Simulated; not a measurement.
ZrBrN, space group R-3m, a charge-density difference against the sublattices

Run with the DFT code, driven from Python.

`run_drho.py`
```python
"""Density difference of ZrBrN against its sublattices."""

import dft as az
import numpy as np

VECTORS = np.array([
    [1.827061, 1.05485416, 10.15080538],
    [-1.827061, 1.05485416, 10.15080538],
    [0.0, -2.10970832, 10.15080538],
])
SITES = [
    ("Zr", [0.87597057, 0.87597057, 0.87597057]),
    ("Zr", [0.12402943, 0.12402943, 0.12402943]),
    ("Br", [0.60762986, 0.60762986, 0.60762986]),
    ("Br", [0.39237014, 0.39237014, 0.39237014]),
    ("N", [0.80494645, 0.80494645, 0.80494645]),
    ("N", [0.19505355, 0.19505355, 0.19505355]),
]


def crystal_on(cell):
    crystal = az.Crystal(lattice=az.Lattice.of(cell))
    for symbol, position in SITES:
        crystal = crystal.atom(symbol, position)
    return crystal

# one cutoff and one grid for all runs, so that the fields can be subtracted
def solve(crystal):
    return (
        crystal.calculation()
        .functional("PBEsol", dispersion="d3bj")
        .occupations("methfessel_paxton")
        .basis(460, grid_basis="typed")
        .kpoints(6, 6, 6)
        .density()
        .run(threads=1)
    )


whole = solve(crystal_on(VECTORS))
difference = whole.density().channels[0].density_e_per_ang3.copy()
binding = whole.report["free_energy_ev"]
for element in ["Zr", "Br", "N"]:
    part = az.Crystal(lattice=az.Lattice.of(VECTORS))
    for symbol, position in SITES:
        if symbol == element:
            part = part.atom(symbol, position)
    alone = solve(part)
    difference -= alone.density().channels[0].density_e_per_ang3
    binding -= alone.report["free_energy_ev"]
    print(f"{element} sublattice: {alone.report['n_electrons']:g} electrons, {alone.report['n_iterations']} iterations")

voxel = abs(np.linalg.det(VECTORS)) / difference.size
print(f"energy of the crystal less its unpolarised sublattices: {binding / len(SITES):.4f} eV/atom")
print(f"net charge of the difference {difference.sum() * voxel:.5f} e, charge rearranged {0.5 * np.abs(difference).sum() * voxel:.3f} e")
print(f"extremes {difference.min():.4f} and {difference.max():.4f} e/A^3")
for (symbol, position) in SITES:
    index = tuple(int(round(p * n)) % n for p, n in zip(position, difference.shape))
    print(f"  change of the pseudo-density at the grid point nearest {symbol}: {difference[index]:+.4f} e/A^3")
```

`python run_drho.py` gives:
```text
Zr sublattice: 24 electrons, 8 iterations
Br sublattice: 14 electrons, 7 iterations
N sublattice: 10 electrons, 6 iterations
energy of the crystal less its unpolarised sublattices: -5.0121 eV/atom
net charge of the difference -0.00000 e, charge rearranged 1.673 e
extremes -0.2127 and 0.4067 e/A^3
  change of the pseudo-density at the grid point nearest Zr: -0.0693 e/A^3
  change of the pseudo-density at the grid point nearest Zr: -0.0693 e/A^3
  change of the pseudo-density at the grid point nearest Br: -0.0598 e/A^3
  change of the pseudo-density at the grid point nearest Br: -0.0598 e/A^3
  change of the pseudo-density at the grid point nearest N: -0.1306 e/A^3
  change of the pseudo-density at the grid point nearest N: -0.1306 e/A^3
```

Caveats:
- The run is spin-unpolarised.
- Densities and potentials on the grid are those of the valence electrons, and inside the cores they hang on the potentials used.
- This cell is a computed structure, which may not be the phase found in nature.
- Charge moved counts every rearrangement, bonding and polarisation too, and is no transfer between atoms; the bare sublattices are artificial references. Values near the nuclei depend on the potentials.
- Finished in 14 s on 1 thread of Arm Neoverse V2, on a shared host, peak memory 0.66 GiB.
